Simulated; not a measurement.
MgAl2C2:

```
CELL_PARAMETERS angstrom
3.37700 0.00000 0.00000
-1.68850 2.92457 0.00000
0.00000 0.00000 5.81700
ATOMIC_POSITIONS crystal
Al 0.66667 0.33333 0.62270
Al 0.33333 0.66667 0.37730
Mg 0.00000 0.00000 0.00000
C 0.66667 0.33333 0.26540
C 0.33333 0.66667 0.73460
```

Base run:

| Quantity | Value |
| --- | --- |
| Program | unnamed code |
| Functional | PBEsol |
| Potentials or basis | built-in PAW |
| Cutoff | 420 eV (not typed: the program's choice for these potentials) |
| k mesh | 7 × 7 × 4 |
| Occupations | fermi-dirac, width 0.05 eV |
| Spin | no spin polarisation |

Its results: band gap on the k mesh 1.58 eV, indirect (least direct gap 2.50 eV); pressure 0.6 GPa; largest force 3.044 eV/Å.

After a change of settings the same cell gave: band gap on the k mesh 1.66 eV, indirect (least direct gap 2.57 eV); pressure 3.1 GPa; largest force 3.069 eV/Å. Which change was it?
A. functional from PBEsol to BLYP
B. functional from PBEsol to PBE
C. functional from PBEsol to r2SCAN; cutoff from 420 eV (not typed: the program's choice for these potentials) to 500 eV (not typed: the program's choice for these potentials)
D. functional from PBEsol to RPBE

B.

PBE binds less tightly than PBEsol, so the same cell stands under more pressure.

Caveats: forces of over 1 eV/Å show positions far from the minimum, so gaps and moduli don't describe the material at rest; the PAW data sets come from PBE, with cores solved anew for the run's functional, which leaves a small shift of forces and pressure (some runs); the k mesh misses the band edges, so the gap on the mesh is wider than the one along the path (some runs).

Run times: 7 timed runs behind this (inputs of 5 atoms) took 2.8 to 7 s of wall time each (median 3 s), on 2 threads of Arm Neoverse V1. For example: PBE band structure, 2.8 s; RPBE band structure, 2.8 s; PBEsol band structure, 2.9 s; BLYP band structure, 3 s; r2SCAN band structure, 7 s. Launch command: `dft run input.yaml --threads 2 --pin off --max-ram 5632MiB --backend cpu --events-out ev --progress --plain --runs-dir out`. This isn't a like-for-like benchmark. The hosts were shared with other jobs. The program was a development build.
